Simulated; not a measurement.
**Lattice vibrations of TiRh₃ at Γ**

Method: DFT PBE, scalar-relativistic, plane waves, PAW. Cutoff 420 eV, 12×12×12 k-points (Γ-centred), Fermi-Dirac smearing of 0.15 eV. No spin polarisation. Phonons by linear response, acoustic sum rule imposed.

The cell, relaxed at this level:
```xyz
4
Lattice="3.8513 0.0000 0.0000 0.0000 3.8513 0.0000 0.0000 0.0000 3.8513" Properties=species:S:1:pos:R:3 pbc="T T T"
Ti    0.0000    0.0000    0.0000
Rh    0.0000    1.9257    1.9257
Rh    1.9257    0.0000    1.9257
Rh    1.9257    1.9257    0.0000
```

It was relaxed at this level from a cell as deposited in COD. In a metal, frequencies depend on the k mesh and the smearing, soft modes most.

Optical modes at Γ:
```csv
frequency (THz),degeneracy
4.78,3
5.04,3
6.36,3
```

All 9 optical modes at Γ are real: no displacement of atoms at fixed cell lowers the energy to second order. Strains and modes at other wave vectors aren't tested by this run.

The PBE phonon run behind this needed 9 min on one thread of Intel Xeon Platinum 8259CL (Skylake/Cascade Lake), with a peak memory of 1.9 GiB. The host was shared with other jobs. The program was a development build.
